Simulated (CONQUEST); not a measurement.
**SiC (Moissanite 3C) under changes of volume**

One of the cells (10.346 Å³/atom); the others are scaled copies at fixed shape and fractional positions:

```
Si C
1.0
     3.08157    0.00000    0.00000
     0.00000    3.08157    0.00000
     0.00000    0.00000    4.35800
Si C
2 2
Direct
  0.00000 0.00000 0.00000
  0.50000 0.50000 0.50000
  0.00000 0.50000 0.25000
  0.50000 0.00000 0.75000
```

| Quantity | Value |
| --- | --- |
| Program | CONQUEST 1.3 |
| Functional | PBE |
| Potentials or basis | PseudoDojo NC PBE, DZP, grid of 32 × 32 × 48 points |
| k mesh | 9 × 9 × 6 |
| Occupations | fermi-dirac, width 0.05 eV |
| Spin | no spin polarisation |

```tsv
volume (Å³/atom)	energy over the lowest point (meV/atom)	pressure (GPa)	gap on the mesh (eV)
9.725	56.66	21.6	1.26
9.932	32.38	16.0	1.28
10.139	15.19	10.8	1.30
10.346	4.62	5.8	1.32
10.553	0.00	1.6	1.33
10.760	?	?	?
10.967	5.33	-5.7	1.37
```

What does the run at 10.760 Å³/atom give?

Energy over the lowest point 0.20 meV/atom; pressure -2.1 GPa; gap on the mesh 1.35 eV.

Worked out: A Birch-Murnaghan fit of order 3 (a polynomial in V^(-2/3)) to the other rows has its minimum at 10.64 Å³/atom with B0 = V·E''(V) = 195 GPa and B' = 5.0. It gives 0.34 meV/atom at 10.760 Å³/atom, against the run's 0.20, and -dE/dV = -2.2 GPa, against -2.1. A straight line through the other rows of the gap, of slope 0.899 eV per unit of ln V, gives 1.35 eV, against the run's 1.35.

Energies are extrapolated to zero smearing.

Caveats: an odd mesh through Γ misses points on the zone boundary, where band edges often lie; the basis of atomic orbitals isn't converged, which shifts pressures, moduli and gaps; the run breaks the cell's symmetry a little (some runs).

Timing: 7 timed runs behind this (PBE equation of state) took 51 to 60 s of wall time each (median 57 s), on one thread of Intel Xeon 6975P-C (Granite Rapids). Launch command: `Conquest`. The hosts were shared with other jobs.
